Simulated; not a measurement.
Level of theory: DFT PBEsol, scalar-relativistic, plane waves, PAW.

Plane waves to 420 eV, a k mesh through Γ of 6×6×6 on the computed 10-atom cell and Gaussian smearing (0.02 eV); no spin polarisation.

```
Nb Cl
1.0
     5.95111   -3.43429    0.00000
     5.95111    3.43429    0.00000
    -5.43606    0.00000    6.13164
Nb Cl
2 8
Direct
  0.77802 0.22198 0.00000
  0.22198 0.77802 0.00000
  0.66734 0.66734 0.14286
  0.33266 0.33266 0.85714
  0.77931 0.26673 0.30194
  0.73327 0.22069 0.69806
  0.22069 0.73327 0.69806
  0.26673 0.77931 0.30194
  0.21320 0.21320 0.18507
  0.78680 0.78680 0.81493
```

(1) Is this geometry at equilibrium? Which atom feels the largest force?

(2) Give all forces and the stress.

The cell holds chains, and where no dispersion correction was added their binding is poorly described.

## Answers

(1) It isn't. Atom 3 (Cl) feels (1.03, 0.00, 0.81) eV/Å, 1.308 eV/Å in size, and symmetry-related atoms feel the same size.

(2)
```tsv
atom	Fx	Fy	Fz
Nb1	0.000	-0.921	0.000
Nb2	0.000	0.921	0.000
Cl3	1.029	0.000	0.807
Cl4	-1.029	0.000	-0.807
Cl5	0.043	-0.089	-0.025
Cl6	-0.043	-0.089	0.025
Cl7	-0.043	0.089	0.025
Cl8	0.043	0.089	-0.025
Cl9	-0.224	0.000	-0.182
Cl10	0.224	0.000	0.182
```
Stress (GPa, compression positive):
```
1.35 0.00 0.96
0.00 0.73 0.00
0.96 0.00 0.94
```

Cost: 1 run of about 2.1 core-minutes, on Arm Neoverse N1 (shared hosts).